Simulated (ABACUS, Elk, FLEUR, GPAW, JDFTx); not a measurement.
**SnSe: energy against volume and a worked fit**

The structure is cubic, space group Fm-3m (No. 225). The conventional cell has a = 6.020 Å, b = 6.020 Å, c = 6.020 Å, α = 90.00°, β = 90.00°, γ = 90.00°. Around Sn (site symmetry m-3m) lie 6 Se at 3.01 Å. Se (site symmetry m-3m) is surrounded by 6 Sn at 3.01 Å.

Measurements of this composition are mostly on another form, of space group No. 62.

The cell was scaled at fixed shape and fractions and run with JDFTx, PseudoDojo-SR-PBEsol-0.4.1-standard with smoothed tails, cutoff 1170 eV; PBEsol, k mesh 8 × 8 × 8 on the cell of 2 atoms, fermi-dirac occupations of 0.05 eV, no spin polarisation, no spin-orbit coupling. Energies are those that the program minimises, any entropy of the smearing included.

```csv
V (Å³/atom),energy over the lowest row (meV/atom)
25.6346,2.90
26.1801,0.00
26.7255,1.17
27.2709,5.97
27.8163,14.04
28.3617,?
28.9072,38.62
```

Task: Fit the third-order Birch-Murnaghan form, give V0, B0 and B′, and predict the energy left open.

Result: With y = (V0/V)^(2/3), E = E0 + (9 V0 B0/16) [(y - 1)³ B′ + (y - 1)² (6 - 4y)]. Least squares through the rows shown give V0 = 26.2874 Å³/atom, E0 = -0.08 meV, B0 = 56.26 GPa (1 eV/Å³ = 160.218 GPa) and B′ = 4.34, with a largest miss of 0.01 meV. At V = 28.3617 the form with these constants gives 25.02 meV; the run gave 25.02 meV an atom. Other set-ups at this level, from all their volumes (Å³/atom, GPa): ABACUS, PseudoDojo NC SR 0.4.1 PBEsol standard, plane waves: V0 26.288, B0 56.31; Elk, all-electron APW+lo, large basis: V0 26.270, B0 56.08; FLEUR, all-electron, FLAPW: V0 26.277, B0 55.98; GPAW, PAW data sets generated for this functional: V0 26.194, B0 56.5.

Wall time of the runs with 2 atoms in the input, where recorded: PBEsol equation of state in GPAW, 99 s on one thread of Arm Neoverse V2. The hosts were shared with other jobs, which can slow a run.
